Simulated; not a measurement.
What strain does to SnF₄ (I4/mmm)

A 5-atom cell of SnF₄ started from a crystallographic database, relaxed with r2SCAN+rVV10. The symmetry is I4/mmm (No. 139, tetragonal); a = 4.062 Å, c = 7.670 Å in the conventional setting, 12.66 Å³ an atom. Sn is surrounded by 6 F at 1.89–2.03 Å; F is surrounded by 1 Sn at 1.89 Å; F is surrounded by 2 Sn at 2.03 Å.

The axes x, y and z are those of this cell:
```yaml
crystal:
  lattice:
    - [-2.03113, 2.03113, 3.83515]
    - [2.03113, -2.03113, 3.83515]
    - [2.03113, 2.03113, -3.83515]
  atoms:
    - { symbol: Sn, position: [0.00000, 0.00000, 0.00000] }
    - { symbol: F, position: [0.24625, 0.24625, 0.00000] }
    - { symbol: F, position: [0.75375, 0.75375, 0.00000] }
    - { symbol: F, position: [0.50000, 0.00000, 0.50000] }
    - { symbol: F, position: [0.00000, 0.50000, 0.50000] }
```

Unstrained: With PBE the valence top lies at X and the conduction bottom at Γ, 3.469 eV higher; the smallest vertical gap, at Γ, is 3.667 eV. With r2SCAN the valence top lies at X and the conduction bottom at Γ, 4.225 eV higher; the smallest vertical gap, at Γ, is 4.424 eV. The HSE06 gap is indirect, 5.668 eV (X to Γ), below the direct gap of 5.858 eV at Γ. Meshes: PBE 8×8×8, r2SCAN 8×8×8, HSE06 6×6×6. Strains are changes of length per length. After each strain the atoms were relaxed again with r2SCAN+rVV10 within the symmetry that the strain leaves, so tilts or polar shifts that break it weren't tested; points keep the names that they have in the unstrained zone. The values are computed, spin-unpolarised, and not measurements.

Changes of the least gap in eV (an overlap counts as a negative gap):

| strain | volume change (%) | space group | PBE | r2SCAN | HSE06 |
| --- | --- | --- | --- | --- | --- |
| isotropic +0.46 % on every length | +1.4 | I4/mmm | -0.014 | -0.019 | -0.019 |
| uniaxial -1.14 % along z | -1.1 | I4/mmm | +0.018 | +0.020 | +0.021 |
| isotropic +5.12 % on every length | +16.2 | I4/mmm | -0.106 | -0.141 | -0.146 |

Isotropic +0.46 % on every length. HSE06: the gap goes from 5.668 to 5.649 eV (-0.019 eV). Stress change with PBE, compression positive: xx -1.61, yy -1.61, zz -0.39 GPa. For HSE06, dE_g/d ln V = -1.4 eV over this step.

Uniaxial -1.14 % along z, other directions held. HSE06: the gap goes from 5.668 to 5.689 eV (+0.021 eV). Stress change with PBE, compression positive: xx +0.19, yy +0.19, zz +0.87 GPa.

Isotropic +5.12 % on every length. HSE06: the gap goes from 5.668 to 5.522 eV (-0.146 eV). Stress change with PBE, compression positive: xx -13.07, yy -13.07, zz -2.90 GPa. For HSE06, dE_g/d ln V = -1.0 eV over this step.

Spin-orbit coupling is left out, which matters wherever the heavy atoms make up the band edges.

Wall times with 5 atoms in the input: PBE single point (4 runs), 1.8 to 2.5 s each; r2SCAN single point (4 runs), 4.6 to 5.3 s each; HSE06 single point (4 runs), 70 to 81 s each. They ran on 4 threads of Arm Neoverse V2. Launch command: `dft run input.yaml --threads 4 --pin off --max-ram 4608MiB --backend cpu --events-out ev --progress --plain --runs-dir out`. The times give a sense of scale, and aren't a controlled comparison. The hosts were shared with other jobs. The program was a development build.
